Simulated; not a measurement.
Set up this calculation, as the native input.

- Task: band structure
- Functional: r2SCAN
- Potentials or basis: built-in PAW
- Cutoff: 500 eV (not typed: the program's choice for these potentials)
- k mesh: 8 × 8 × 8
- Occupations: fermi-dirac, width 0.05 eV
- Spin: no spin polarisation
- Path: [["G", "L", "B1"], ["B", "Z", "G", "X"], ["Q", "F", "P1", "Z"], ["L", "P"]]
- Points for each segment of the path: 14

The system is Ga2AsP.

```
As Ga P
1.0
     1.96511    1.13456    6.41726
    -1.96511    1.13456    6.41726
     0.00000   -2.26911    6.41726
As Ga P
1 2 1
Direct
  0.87507 0.87507 0.87507
  0.49751 0.49751 0.49751
  0.00244 0.00244 0.00244
  0.37498 0.37498 0.37498
```

The cell comes from a database or a generator and needn't be the stable form of this composition.

The input as run:

input.yaml

```yaml
crystal:
  lattice:
    - [1.965109438, 1.134556463, 6.4172648725]
    - [-1.965109438, 1.134556463, 6.4172648725]
    - [0.0, -2.269112926, 6.4172648725]
  atoms:
    - { symbol: As, position: [0.87506653, 0.87506653, 0.87506653] }
    - { symbol: Ga, position: [0.49750896, 0.49750896, 0.49750896] }
    - { symbol: Ga, position: [0.0024443, 0.0024443, 0.0024443] }
    - { symbol: P, position: [0.37498022, 0.37498022, 0.37498022] }
hamiltonian:
  xc: r2scan
  pseudopotentials: { kind: paw }
kpoints:
  mp_grid: { grid: [8, 8, 8] }
  band_path:
    path:
      - [[0.0, 0.0, 0.0], [0.5, 0.0, 0.0], [0.5, 0.1875049068, -0.1875049068]]
      - [[0.8124950932, 0.5, 0.1875049068], [0.5, 0.5, 0.5], [0.0, 0.0, 0.0], [0.3437524534, 0.0, -0.3437524534]]
      - [[0.6562475466, 0.3437524534, 0.0], [0.5, 0.5, 0.0], [0.6562475466, 0.6562475466, 0.1875049068], [0.5, 0.5, 0.5]]
      - [[0.5, 0.0, 0.0], [0.8124950932, 0.3437524534, 0.3437524534]]
    npoints: 14
scf:
  occupations: { method: fermi_dirac, width: 0.05 }
  n_extra_bands: 10
output:
  forces: true
  stress: true
  eigenvalues: true
  fatbands: false
```

Potentials or basis: built-in PAW.

Launch:

```sh
$ dft run input.yaml --threads 2 --pin off --max-ram 5632MiB --backend cpu --events-out ev --progress --plain --runs-dir out
```

It gave:

```
Pressure                : 0.0 GPa
Largest force           : 0.016 eV/Å
Band gap on the k mesh  : 1.46 eV, direct
Band gap along the path : 1.46 eV, direct
```

Caveat: the PAW data sets come from PBE, with cores solved anew for the run's functional, which leaves a small shift of forces and pressure.

Run time: 27 s on 2 threads of Intel(R) Xeon(R) Platinum 8375C CPU @ 2.90GHz (Ice Lake), with other jobs on the host, peak memory 0.63 GiB.
